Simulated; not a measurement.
CdTe: how the free axis answers a strain

CdTe, P6_3mc, a = 4.677 Å, c = 7.665 Å. This isn't the usual stable structure of the compound. The program: PBE, PAW, 420 eV, Γ-centred 6×6×4 mesh on 4 atoms, Gaussian smearing 0.02 eV; no spin polarisation. Series: biaxial strain in the a-b plane, c and atoms relaxed; x is the strain in per cent. y is the change of c in per cent of 7.665 Å.

| x (%) | y (%) |
| --- | --- |
| -6.0 | ? |
| -4.0 | 2.97 |
| -2.0 | 1.44 |
| 0.0 | 0.00 |
| 2.0 | -1.45 |
| 4.0 | -2.80 |
| 6.0 | -4.07 |

Problem. Fit y = c1 x + c2 x² to the other rows, say what c1 measures, and predict the missing y.

Solution. Least squares on the rows shown. y = −0.7186 x + 0.006188 x². With no stress along c, c1 = −2C13/C33 = -0.719. At x = -6.0 the fit asked for gives 4.53 %. The run gave 4.57 %, so the fit is 0.04 % too low, within twice the rms miss on the fitted rows (0.02 %).

Cost: 7 runs of about 5.8 core-minutes in all, on Arm Neoverse V1 (shared hosts).